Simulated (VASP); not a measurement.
# Settings for SnS₂: self-consistent run

SnS₂, P-3m1 (no. 164), 3 atoms in the cell. RPBE; PAW potentials Sn_d, S (PBE set). VASP 6.6.1.

Wanted: energy within 0.2 meV/atom; levels at the zone centre within 0.003 eV.

What the run is for: comparing ways to start.

Levels at the zone centre: counted from the valence top at that point.

POSCAR:
```
SnS2
1.0
    3.6390000000      0.0000000000      0.0000000000
   -1.8195000000      3.1514664444      0.0000000000
    0.0000000000      0.0000000000      5.8680000000
Sn S
1 2
Direct
    0.0000000000      0.0000000000      0.0000000000
    0.6666666667      0.3333333333      0.7500000000
    0.3333333333      0.6666666667      0.2500000000
```

## How the run starts

| How the run starts | Energy less reference (meV/atom) | Levels at the zone centre, largest deviation (eV) | Time (s) |
|---|---|---|---|
| from scratch: 14 SCF iterations | 0.00 | 0.0000 | 23 |
| density of a coarse mesh (ICHARG 1): 14 + 11 SCF iterations (time of both runs) | 0.00 | 0.0001 | 29 |
| orbitals of a lower cutoff (ISTART 1): 14 + 5 SCF iterations (time of both runs) | 0.00 | 0.0001 | 30 |
| orbitals of a loose run: 10 + 4 SCF iterations (time of both runs) | 0.00 | 0.0000 | 21 |

Chosen: from scratch: 14 SCF iterations; no other choice that stays within half of the tolerance saves 30 % of the time.

The chosen settings are those of the reference run.

Values of the reference run: Levels at the zone centre: -0.3595, 0, 2.152 eV from the valence top at Gamma.

## The input

INCAR:
```
SYSTEM = SnS2
GGA = RP
ISMEAR = 0
SIGMA = 0.03
LWAVE = .FALSE.
LCHARG = .FALSE.
ISIF = 2
PREC = Accurate
LASPH = .TRUE.
LREAL = .FALSE.
ALGO = Normal
EDIFF = 1E-6
NELM = 120
GGA_COMPAT = .FALSE.
ENCUT = 400
EFERMI = MIDGAP
```

KPOINTS:
```
k-points
0
Gamma
  8 8 4
```

Commands:
```
cat potpaw_PBE.64/Sn_d/POTCAR potpaw_PBE.64/S/POTCAR > POTCAR
mpirun -np 1 vasp_std > vasp.out
```

The chosen input took VASP 6.6.1 23 s on 1 core (Intel Xeon Platinum 8259CL @ 2.50GHz (Skylake/Cascade Lake)), a shared host.

## An input that fails: restart asked without its files

VASP's message: ERROR: charge density could not be read from file CHGCAR for ICHARG>10.

Changes against the starting input:
```
- NELM = 120
+ NELM = 60
+ ICHARG = 11
```
